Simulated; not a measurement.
# A run on AlNi₃ that went wrong

Someone meant to compute AlNi₃ with r2SCAN, plane waves and PAW and wrote this input.

```yaml
crystal:
  lattice:
    - [0.0, 2.8018887551, 2.8018887551]
    - [2.8018887551, 0.0, 2.8018887551]
    - [2.8018887551, 2.8018887551, 0.0]
  atoms:
    - { symbol: Al, position: [0.5, 0.5, 0.5] }
    - { symbol: Ni, position: [0.25, 0.25, 0.25] }
    - { symbol: Ni, position: [0.0, 0.0, 0.0] }
    - { symbol: Ni, position: [0.75, 0.75, 0.75] }
basis:
  ecutwfc: 130
kpoints:
  mp_grid: { grid: [14, 14, 14] }
hamiltonian:
  xc: r2scan
scf:
  occupations: { method: gaussian, width: 0.1 }
  max_iter: 97
output:
  forces: true
  stress: true
  eigenvalues: true
```

Command:

```bash
dft run input.yaml --threads 1 --pin off --max-ram 2560MiB --backend cpu --events-out ev --progress --plain --runs-dir out
```

From the log (HF is the Harris–Foulkes energy, dr2 the density residual in eV):

```text
Crystal: 4 atoms, lattice volume = 43.993 Å³
Basis set: ecut = 130 eV, 169 PW (Γ), exchange–correlation on 60×60×60 points (64 copies of the dense FFT grid, shifted against one another)
Bands: 35, of which v1, the nominal top of the filled ones, is band 29 counted from 1 (28 counted from 0)
Symmetry: 48 space group operations
Space group: Fm-3m (ITA 225), of the structure as read, at distance tolerance 3.5e-5 Å
k-points: 104 of 2744
PAW frozen core: Al, regenerated for the run's functional (the file was generated under x = pbe(κ = 0.804, μ = 0.2195), c = pbe(β = 0.0667))
PAW frozen core: Ni, regenerated for the run's functional (the file was generated under x = pbe(κ = 0.804, μ = 0.2195), c = pbe(β = 0.0667))
Initial density: superposition of atomic densities, corrected by the library's trained network
SCF iter   1: HF=-17717.472679 eV  Δρ=1.60e0  dr2=6.13e2  dr2_τ=7.72e0
automatic band count: the SCF goes on with 41 bands, as 35 were too few: the levels above may hold too much charge
SCF iter   2: HF=-17642.527167 eV  Δρ=1.13e0  dr2=2.79e2  dr2_τ=3.41e0
SCF iter   3: HF=-17510.048848 eV  Δρ=4.12e-1  dr2=4.79e1  dr2_τ=9.01e-1
SCF iter   4: HF=-17495.155704 eV  Δρ=7.19e-2  dr2=8.82e-1  dr2_τ=1.13e-1
   ...
SCF iter   9: HF=-17494.829058 eV  Δρ=1.11e-4  dr2=4.51e-6  dr2_τ=1.40e-7
SCF iter  10: HF=-17494.829057 eV  Δρ=3.34e-5  dr2=4.28e-7  dr2_τ=5.18e-9
SCF iter  11: F=-17494.829056 eV  HF=-17494.829056 eV  Δρ=3.53e-6  dr2=8.23e-9  dr2_τ=8.60e-11
SCF 1 converged in 11 iterations: F = -17494.829056 eV  dr2 = 8.23e-9
SCF converged after 11 iterations
Free energy (F): -17494.829056 eV
E sigma→0 (E₀):  -17494.822388 eV
Entropy (-TS):   -0.013336 eV (-3.334 meV/atom)
Fermi energy:    17.473330 eV
--- Forces (eV/Å), atoms counted from 1 ---
  atom   1  Al    -0.00000000     0.00000000     0.00000000
  atom   2  Ni    -0.00000000     0.00000000     0.00000000
  atom   3  Ni    -0.00000000     0.00000000     0.00000000
  atom   4  Ni     0.00000000    -0.00000000    -0.00000000
--- Stress (GPa, compression-positive) ---
     -317.810579       0.000000       0.000000
        0.000000    -317.810579       0.000000
       -0.000000       0.000000    -317.810579
  P = ⅓ Tr σ = -317.8106 GPa (-3178.106 kbar)
```

**Question.** The run converged, but its numbers aren't those of the intended crystal and state. Why?

**Answer.** The fault is a cutoff far under the potentials' need. The plane waves can't represent the pseudo-wavefunctions. The cure is the recommended cutoff.

Fix (which also takes the iteration limit and starting moments of the reference run):

```diff
 crystal:
   atoms:
-    - { symbol: Ni, position: [0.0, 0.0, 0.0] }
+    - { symbol: Ni, position: [0.0, 0.0, 0.0], spin: 0.13 }
 basis:
-  ecutwfc: 130
+  ecutwfc: 500
 scf:
-  max_iter: 97
+magnetization:
+  spin_polarized: true
```

The mended run converges, with a pressure of -0.01 GPa, no gap. The faulty run's energy lay 146 eV per atom higher.

The mended run took 8.2 min on 1 thread of Intel(R) Xeon(R) Processor @ 2.50GHz (Skylake/Cascade Lake), on a shared host, peak memory 0.74 GiB.